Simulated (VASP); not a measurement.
**TlCl: single point with PBE**

Crystal: TlCl.

```
CELL_PARAMETERS angstrom
0.00000 3.21955 3.21955
3.21955 0.00000 3.21955
3.21955 3.21955 0.00000
ATOMIC_POSITIONS crystal
Tl 0.00000 0.00000 0.00000
Cl 0.50000 0.50000 0.50000
```

The cell comes from a database or a generator and needn't be the stable form of this composition.

- Program: VASP 6.6.1
- Task: single point
- Functional: PBE
- Potentials or basis: VASP PAW PBE potentials, release 64 (Tl_d_GW, Cl_GW)
- Cutoff: 450 eV
- k mesh: 4 × 4 × 4
- Occupations: gaussian, width 0.02 eV
- Spin: no spin polarisation
- Further INCAR settings: ALGO = Normal; EDIFF = 1e-07

```yaml
Pressure: 0.8 GPa
Band_gap_on_the_k_mesh: 2.42 eV, direct
```

Levels at points of the mesh, in eV from the valence-band top:
```tsv
k point	band 8	band 9	band 10	band 11	band 12	band 13	band 14	band 15
(0.00, 0.00, 0.00)	-4.01	-1.83	-1.83	-1.83	6.91	6.91	6.91	8.92
(0.50, 0.00, 0.00)	-5.00	-1.66	-1.66	0.00	2.42	4.77	4.77	9.45
(0.50, 0.50, 0.00)	-3.52	-3.04	-2.28	-2.28	5.01	6.24	6.24	6.52
```

Run time: 7.6 s on 1 thread of AMD EPYC 9R45 (Zen 5), with other jobs on the host, peak memory 0.15 GiB.

Caveat: the k mesh is coarse (spacing up to 0.42 Å⁻¹), so the values aren't converged; spin-orbit coupling is left out, which as a rule narrows the gap of such compounds by several tenths of an eV. Expect the measured gap to be larger: semilocal functionals such as PBE lack the derivative discontinuity.
